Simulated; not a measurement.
## DFT+U series on GdAlGa (P-6m2)

The geometry is a structure from the Materials Project, held fixed and not relaxed.

Functional, mesh and filling: PBE, 8×8×8 k mesh, Fermi–Dirac smearing of 0.1 eV. PAW means the program on its default frozen-core files; LAPW is all-electron LAPW. Site moments are integrated in spheres about the atoms, whose radii differ between the methods.

Input of the first run:

```yaml
crystal:
  lattice:
    - [4.4499260338, 0.0, 0.0]
    - [-2.2249630169, 3.8537489902, 0.0]
    - [0.0, 0.0, 3.714484]
  atoms:
    - { symbol: Gd, position: [0.6666666667, 0.3333333333, 0.0], spin: 7.0 }
    - { symbol: Al, position: [0.0, 0.0, 0.5] }
    - { symbol: Ga, position: [0.3333333333, 0.6666666667, 0.5] }
magnetization:
  spin_polarized: true
kpoints:
  mp_grid: { grid: [8, 8, 8] }
scf:
  occupations: { method: fermi_dirac, width: 0.1 }
hamiltonian:
  xc: pbe
  pseudopotentials: { kind: paw }
output:
  forces: true
  stress: true
  eigenvalues: true
  hubbard: { sites: [{ species: Gd, l: f }] }
  populations: true
```

Command: `dft run input.yaml --threads 2 --pin off --max-ram 6144MiB --backend cpu --events-out ev --progress --plain --runs-dir out`

The input for «U = 5 eV on Gd f» by LAPW differs from it in these lines, output keys apart:

```diff
-  pseudopotentials: { kind: paw }
+  pseudopotentials: { kind: all_electron, lapw: { basis_error: 0.001 } }
+  hubbard: { sites: [{ species: Gd, l: f, u_eff: 5 }] }
```

U is Dudarev's effective value on Löwdin-orthogonalised free-atom orbitals with fully localised double counting, unless a row says otherwise (a row with U and J takes Liechtenstein's form); the search for lower states is left at its default. Gaps are Kohn–Sham gaps on the k mesh over both spins.

```tsv
run	largest site moment PAW (μB)	largest site moment LAPW (μB)	gap PAW (eV)	gap LAPW (eV)	Gd f electrons PAW	electrons LAPW	P PAW (GPa)	P LAPW (GPa)
no U	7.02	7.04	metal	metal	7.11	7.10	0.0	0.0
U = 1 eV on Gd f	7.06	7.09	metal	metal	7.06	7.06	-0.1	-0.1
U = 3 eV on Gd f	7.11	7.13	metal	metal	7.03	7.03	-0.1	-0.1
U = 5 eV on Gd f	7.12	7.15	metal	metal	7.01	7.01	0.0	0.0
U = 3 eV on Gd f, around-mean-field double counting	7.02	7.04	metal	metal	7.10	7.10	0.0	0.0
```

Spin–orbit coupling is left out although heavy atoms are present. With open f shells a run can end in a state that isn't the lowest. These are results for the start and cell typed. The real compound can order otherwise, in a larger cell, or not at all, since semilocal functionals at zero temperature often overstate magnetism.

Timing: 10 timed runs behind this (inputs of 3 atoms) needed 16 to 82 s of wall time each (median 44 s), on 2 threads of Arm Neoverse V1. The hosts were shared with other jobs. The program was a development build.
